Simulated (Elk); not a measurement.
## Density of states of VFe

```xyz
2
Lattice="2.9100 0.0000 0.0000 0.0000 2.9100 0.0000 0.0000 0.0000 2.9100" Properties=species:S:1:pos:R:3 pbc="T T T"
V     1.4550    1.4550    1.4550
Fe    0.0000    0.0000    0.0000
```

The geometry is COD entry 1522880, unchecked; take it as a test cell.

Runs of this kind can end on a higher state of the open shell or of the magnetic order, so this needn't be the ground state of the method.

All numbers below come from DFT, PBE, all-electron APW+lo, Dirac cores, scalar-relativistic bands in Elk 11.2.3 with local patches.

Sampling and basis: a Γ-centred 10×10×10 k mesh, Fermi–Dirac smearing of 0.0816 eV, R·Kmax = 8 on the mean sphere radius, lmax = 10, spin-polarised from start moments V1 up, Fe2 up, ending with a cell moment of 0.81 μB; no run of a second program bears this one out, and levels, gaps and moments can depend on Elk's basis and start.

States per eV and cell, averaged over 0.6 eV, from -5.5 to 3.5 eV, with energies (bin centres) from the Fermi level; empty bins are left out. The partial columns, the largest 5 alone, are parts inside the muffin-tin spheres by angular momentum, or the part between the spheres (interstitial), summed over atoms of an element and both spins.

| E (eV) | spin-up | spin-down | Fe d | V d | interstitial | Fe p | V p |
| --- | --- | --- | --- | --- | --- | --- | --- |
| -5.3 | 0.20 | 0.18 | 0.02 | 0.02 | 0.20 | 0.02 | 0.02 |
| -4.8 | 0.45 | 0.30 | 0.11 | 0.09 | 0.34 | 0.02 | 0.03 |
| -4.2 | 0.91 | 0.60 | 0.41 | 0.28 | 0.55 | 0.04 | 0.04 |
| -3.6 | 1.57 | 1.06 | 1.01 | 0.53 | 0.80 | 0.08 | 0.04 |
| -3.0 | 1.41 | 1.12 | 1.24 | 0.52 | 0.61 | 0.05 | 0.04 |
| -2.4 | 2.11 | 1.48 | 1.94 | 0.84 | 0.67 | 0.07 | 0.05 |
| -1.9 | 2.38 | 2.19 | 2.55 | 0.97 | 0.81 | 0.11 | 0.09 |
| -1.3 | 0.89 | 2.14 | 1.65 | 0.62 | 0.55 | 0.09 | 0.07 |
| -0.7 | 0.53 | 0.82 | 0.75 | 0.29 | 0.22 | 0.04 | 0.03 |
| -0.1 | 1.75 | 0.46 | 0.93 | 0.86 | 0.29 | 0.06 | 0.03 |
| 0.5 | 2.11 | 1.78 | 1.33 | 2.00 | 0.43 | 0.07 | 0.03 |
| 1.0 | 1.32 | 2.86 | 1.76 | 1.98 | 0.33 | 0.05 | 0.02 |
| 1.6 | 1.34 | 1.91 | 0.92 | 2.06 | 0.21 | 0.02 | 0.02 |
| 2.2 | 1.20 | 1.16 | 0.56 | 1.61 | 0.14 | 0.02 | 0.01 |
| 2.8 | 0.23 | 0.31 | 0.13 | 0.28 | 0.07 | 0.02 | 0.02 |
| 3.3 | 0.39 | 0.39 | 0.11 | 0.42 | 0.14 | 0.05 | 0.03 |

Task: Where is the centre of the filled Fe d states between -15 eV and the top of the filled states?

Result: -2.14 eV from the Fermi level.

Timing: the Elk run behind this (2 atoms in its input) needed 5.4 min on one thread (processor not recorded).
